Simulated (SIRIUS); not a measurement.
Bi2O3 under changes of volume

One of the cells (15.245 Å³/atom); the others are scaled copies at fixed shape and fractional positions:

```
Bi O
1.0
     3.85352    0.00000    0.00000
    -1.92676    3.33725    0.00000
     0.00000    0.00000    5.92726
Bi O
2 3
Direct
  0.33333 0.66667 0.24352
  0.66667 0.33333 0.75648
  0.00000 0.00000 0.00000
  0.33333 0.66667 0.63152
  0.66667 0.33333 0.36848
```

Measurements of this composition are mostly on another form, of space group No. 14.

| Property | Result |
| --- | --- |
| Program | SIRIUS 7.12.0 |
| Functional | PBEsol |
| Potentials or basis | all-electron FP-LAPW |
| Cutoff | 287 eV |
| Basis | apw+lo standard |
| k mesh | 6 × 6 × 4 |
| Occupations | fermi-dirac, width 0.05 eV |
| Spin | no spin polarisation |

```csv
volume (Å³/atom),energy over the lowest point (meV/atom),gap on the mesh (eV)
14.330,?,?
14.635,9.15,1.07
14.940,1.57,1.07
15.245,0.00,1.06
15.550,3.82,1.05
15.855,12.21,1.04
16.160,25.00,1.03
```

What does the run at 14.330 Å³/atom give?

Energy over the lowest point 23.39 meV/atom; gap on the mesh 1.08 eV.

Worked out: A Birch-Murnaghan fit of order 3 (a polynomial in V^(-2/3)) to the other rows has its minimum at 15.18 Å³/atom with B0 = V·E''(V) = 143 GPa and B' = 4.8 at fixed shape and positions, which overstates the stiffness. It gives 23.43 meV/atom at 14.330 Å³/atom, against the run's 23.39. A straight line through the other rows of the gap, of slope -0.431 eV per unit of ln V, extrapolates to 1.08 eV, against the run's 1.08.

Energies are extrapolated to zero smearing.

Caveats: spin-orbit coupling is left out, which as a rule narrows the gap of such compounds by several tenths of an eV.

A mesh can miss the band edges.

Run times: 7 timed runs behind this (PBEsol equation of state; inputs of 5 atoms) took 8.1 to 13 min of wall time each (median 8.5 min), on 2 threads of Arm Neoverse V1. The hosts were shared with other jobs, which can slow a run.
